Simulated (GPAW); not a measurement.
Runs of GPAW 26.7.0 on TaS2. Symmetry: P-3m1, No. 164, trigonal system. The conventional cell has a = 3.350 Å, b = 3.350 Å, c = 5.860 Å, α = 90.00°, β = 90.00°, γ = 120.00°. Ta (site symmetry -3m) is surrounded by 6 S at 2.43 Å. S (site symmetry 3m) is surrounded by 3 Ta at 2.43 Å. 

| task | level | potentials or basis | spin | cell | k mesh | band path | band points | spin axis theta (degrees) | spin axis phi (degrees) | optimizer | gap on the mesh (eV) | pressure (GPa) | relaxed volume (Å³/atom) | largest force (eV/Å) |
| --- | --- | --- | --- | --- | --- | --- | --- | --- | --- | --- | --- | --- | --- | --- |
| band structure | LDA | the program's PAW data sets (release 1.2.1) made for this functional, pw | SOC, no magnetisation | as given | 7 × 7 × 4 | GMKGALHA,LM,KH | 100 | 0 | 0 | - | - | 1.3 | - | 0.74 |
| relaxation of cell and atoms | RPBE+D3(BJ) | the program's PAW data sets (release 1.2.1) made for this functional, pw | off | relaxed | 9 × 9 × 5 | - | - | - | - | BFGS | none | 0.0 | 14.94 | - |
| band structure | r2SCAN | GPAW PAW data sets (gpaw-data 1.2.1), pw | SOC, no magnetisation | as given | 7 × 7 × 4 | GMKGALHA,LM,KH | 80 | 0 | 0 | - | - | 8.0 | - | (a) |
| relaxation of cell and atoms | BLYP+D3(BJ) | PAW data sets generated in the run's folder for this functional, pw | off | relaxed | 9 × 9 × 5 | - | - | - | - | FIRE | none | 0.0 | 18.35 | - |
| band structure | LDA | the program's PAW data sets (release 1.2.1) made for this functional, pw | off | as given | 9 × 9 × 5 | GMKGALHA,LM,KH | 80 | - | - | - | - | 1.3 | - | (c) |
| relaxation of cell and atoms | LDA | the program's PAW data sets (release 1.2.1) made for this functional, pw | off | relaxed | 9 × 9 × 5 | - | - | - | - | FIRE | none | 0.0 | 17.88 | - |
| band structure | LDA | the program's PAW data sets (release 1.2.1) made for this functional, newer versions, pw | off | as given | 7 × 7 × 4 | GMKGALHA,LM,KH | 80 | - | - | - | - | 1.3 | - | 0.73 |
| band structure | PW91 | PAW data sets generated in the run's folder for this functional, pw | SOC, no magnetisation | as given | 7 × 7 × 4 | GMKGALHA,LM,KH | 80 | 0 | 0 | - | - | 9.2 | - | (b) |
| relaxation of cell and atoms | PBEsol+D4 | PAW data sets generated in the run's folder for this functional, pw | off | relaxed to 1 GPa | 9 × 9 × 5 | - | - | - | - | BFGS | none | 1.2 | - | 0.03 |
| relaxation of cell and atoms | revPBE+D4 | the program's PAW data sets (release 1.2.1) made for this functional, pw | off | relaxed | 9 × 9 × 5 | - | - | - | - | LBFGS | none | 0.2 | 18.47 | 0.03 |
| band structure | PBEsol | PAW data sets generated in the run's folder for this functional, pw | off | as given | 9 × 9 × 5 | GMKGALHA,LM,KH | 100 | - | - | - | - | (d) | - | 1.04 |

Alike in all rows: cutoff (eV) 600; smearing fermi-dirac 0.05 eV.

**Question.** Estimate the missing entries.

**Answer.** (a) 0.98; (b) 1.22; (c) 0.77; (d) 4.7.

Caveats: the real-space grid changes only in steps as the cell moves (some runs); spin-orbit coupling was added after a scalar SCF, so levels and gaps hold it while energy, forces, pressure and moments don't (some runs); this program's spin-orbit splittings come out too wide for heavy elements (some runs); spin-orbit coupling is left out, which moves the levels of the heavy elements (some runs); this functional lacks dispersion, which binds the layers, so the pressure and a relaxed spacing across them are unreliable (some runs); the volume moved by over 15 % at a fixed basis, so the end points are rough (some runs); the volume moved by -21 % from the deposited cell, more than functionals usually miss (some runs).

A k mesh can miss the band edges, and rows without SOC leave out spin-orbit coupling on Ta.

A gap of «none» marks a metal or a gap under the smearing width.

Runs at the PBE level aren't shown here.

Timing: 11 timed runs behind this (inputs of 3 atoms) took 53 s to 15 min of wall time each (median 3.2 min), on one thread of various Arm Neoverse and Intel Xeon processors. For example: LDA band structure (3 runs), 53 to 79 s each; PBEsol band structure, 99 s; r2SCAN band structure, 3.2 min; revPBE+D4 cell relaxation, 13 min; LDA cell relaxation, 14 min; PBEsol+D4 cell relaxation, 15 min. This isn't a like-for-like benchmark. The hosts were shared with other jobs.
